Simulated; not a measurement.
What a change of settings does to a run on Os

The cell comes from COD entry 9017843, which wasn't checked; take it as a given geometry. The listed cell was then made from it by scaling, straining or moving an atom.

First run: DFT, LDA, all-electron LAPW, scalar-relativistic.

Command: `dft run input.yaml --threads 1 --pin off --max-ram 2048MiB --backend cpu --events-out ev --progress --plain --runs-dir out` The run took 110 s on 1 thread of Arm Neoverse V1, with other jobs on the host, peak memory 0.88 GiB.

```yaml
crystal:
  lattice:
    - [2.6971481488, 0.0, 0.0]
    - [-1.3485740745, 2.3357988147, 0.0]
    - [0.0, 0.0, 4.261318519]
  atoms:
    - { symbol: Os, position: [0.3333333333, 0.6666666667, 0.25] }
    - { symbol: Os, position: [0.6666666667, 0.3333333333, 0.75] }
kpoints:
  mp_grid: { grid: [17, 17, 10] }
scf:
  occupations: { method: fermi_dirac, width: 0.08 }
hamiltonian:
  xc: lda
  pseudopotentials: { kind: all_electron, lapw: { basis_error: 0.001 } }
output:
  forces: true
  stress: true
  eigenvalues: true
```

Result: converged; pressure 9.64 GPa; no gap on the k mesh; 8 SCF iterations.

No spin–orbit coupling, which matters for the heavy atoms here.

The input is then changed:

```diff
@@ -11,7 +11,9 @@
 scf:
   occupations: { method: fermi_dirac, width: 0.08 }
+  n_extra_bands: 8
 hamiltonian:
-  xc: lda
+  xc: r2scan
   pseudopotentials: { kind: all_electron, lapw: { basis_error: 0.001 } }
+  hubbard: { sites: [{ species: Os, l: d, u_eff: 2.0 }], double_counting: fll }
 output:
   forces: true
```

Q: What does the second run give?

A: It converged; pressure 18.58 GPa; no gap on the k mesh; 9 SCF iterations.

The results part of its log:

```
SCF 1 converged in 9 iterations: F = -938953.624669 eV  dr2 = 5.46e-9
SCF converged after 9 iterations
Free energy (F): -938953.624669 eV
Harris-Foulkes:  -938953.624669 eV  (|F-HF|=5.36e-9)
Internal energy: -938953.599216 eV  (E = F + TS)
E sigma→0 (E₀):  -938953.611943 eV
Entropy (-TS):   -0.025454 eV (-12.727 meV/atom)
Fermi energy:    33.840438 eV
--- Per-component energies (eV) ---
  E_band       = -10319.891439
  E_kinetic    = 1058607.297995
  E_xc         = -18629.993758
  E_hubbard    = 4.244827  (on-site DFT+U / exact-exchange correction)
  E_vhub       = -5.389247  (the Hubbard potential's part of the band-sum identity)
  E_electrostatic = -1978935.148280  (all electrons and nuclei)
  E_smearing   = -0.025454  (= −TS)
  E_closure    = 0.000000  (closes the sum)
  Σ components = -938953.624669   (vs F -938953.624669, Δ=0.00e0)
  Basis errors (estimates in eV, not in F): energy 3.0e-4 per atom: plane waves 2.5e-4 (1.8e-4 summed), levels above the bands 4.5e-79, relativity 1.7e-6, radial functions 4.6e-5, core shells 2.6e-8; eigenvalues (radial functions only) 1.8e-6; not estimated: angular momenta, meshes, grids; target (lapw.basis_error) 1.0e-3; muffin-tin radii Os 1.320 Å
--- Forces (eV/Å), atoms counted from 1 ---
  atom   1  Os    -0.00000000    -0.00000000    -0.00000000
  atom   2  Os     0.00000000     0.00000000     0.00000000
  max |Σ_I F_I| component: 3.70e-17 eV/Å
--- Stress (GPa, compression-positive) ---
       18.638611      -0.000000      -0.000000
       -0.000000      18.638611      -0.000000
       -0.000000      -0.000000      18.471824
  P = ⅓ Tr σ = 18.5830 GPa (185.830 kbar)
--- Band table (eV; the first three rows and the last of 198) ---
  k-point 0: bands = ["-439.8770", "-439.8770", "-439.8679", "-439.8679", "-439.8679", "-439.8679", "-237.7341", "-237.7341", "-237.7196", "-237.7196", "-237.7196", "-237.7196", "-237.7190", "-237.7190", "-237.7190", "-237.7190", "-54.5245", "-54.3745", "-14.0750", "-13.6003", "-13.5942", "-13.5942", "-13.5858", "-13.5844", "-13.5833", "-13.5763", "-13.5763", "-13.5744", "-13.5744", "-13.5725", "-13.5725", "-13.5631", "-13.5617", "-12.9074", "-12.9074", "-12.6964", "-12.6964", "-12.6276", "22.3272", "25.3005", "30.3860", "30.3860", "30.7254", "31.3176", "31.3176", "32.0078", "32.0078", "34.1365", "35.6191", "35.6191", "44.1283", "47.9956", "50.5299", "51.9910"]
  k-point 1: bands = ["-439.8770", "-439.8770", "-439.8679", "-439.8679", "-439.8679", "-439.8679", "-237.7341", "-237.7341", "-237.7196", "-237.7196", "-237.7196", "-237.7196", "-237.7190", "-237.7190", "-237.7190", "-237.7190", "-54.5206", "-54.3780", "-14.0421", "-13.6001", "-13.5943", "-13.5943", "-13.5858", "-13.5857", "-13.5822", "-13.5769", "-13.5769", "-13.5755", "-13.5755", "-13.5705", "-13.5705", "-13.5630", "-13.5617", "-12.9024", "-12.9024", "-12.7017", "-12.7017", "-12.6655", "22.4653", "25.3311", "30.2947", "30.2947", "30.6432", "31.2247", "31.2247", "32.2240", "32.2240", "33.6800", "35.6419", "35.6419", "44.7383", "47.6755", "51.1899", "51.5192"]
  k-point 2: bands = ["-439.8770", "-439.8770", "-439.8679", "-439.8679", "-439.8679", "-439.8679", "-237.7341", "-237.7341", "-237.7196", "-237.7196", "-237.7196", "-237.7196", "-237.7190", "-237.7190", "-237.7190", "-237.7190", "-54.5095", "-54.3882", "-13.9461", "-13.5993", "-13.5945", "-13.5945", "-13.5879", "-13.5855", "-13.5808", "-13.5806", "-13.5806", "-13.5735", "-13.5735", "-13.5685", "-13.5685", "-13.5629", "-13.5618", "-12.8876", "-12.8876", "-12.7749", "-12.7169", "-12.7169", "22.8651", "25.4013", "30.1346", "30.1346", "30.4216", "30.9849", "30.9849", "32.6112", "32.7475", "32.7475", "35.6576", "35.6576", "46.2829", "47.2372", "50.4965", "52.5683"]
  k-point 197: bands = ["-439.8770", "-439.8770", "-439.8680", "-439.8680", "-439.8680", "-439.8680", "-237.7341", "-237.7341", "-237.7196", "-237.7196", "-237.7196", "-237.7196", "-237.7190", "-237.7190", "-237.7190", "-237.7190", "-54.3609", "-54.3609", "-13.8031", "-13.8031", "-13.5922", "-13.5922", "-13.5882", "-13.5882", "-13.5838", "-13.5838", "-13.5787", "-13.5787", "-13.5724", "-13.5724", "-13.5711", "-13.5711", "-13.5694", "-13.5694", "-13.4409", "-13.4409", "-12.8773", "-12.8773", "27.2377", "27.2377", "28.3669", "28.3669", "29.9889", "29.9889", "32.2513", "32.2513", "35.6776", "35.6776", "42.8743", "42.8743", "44.5836", "44.5836", "46.7595", "46.7595"]
Occupation matrices written to <dir>
```
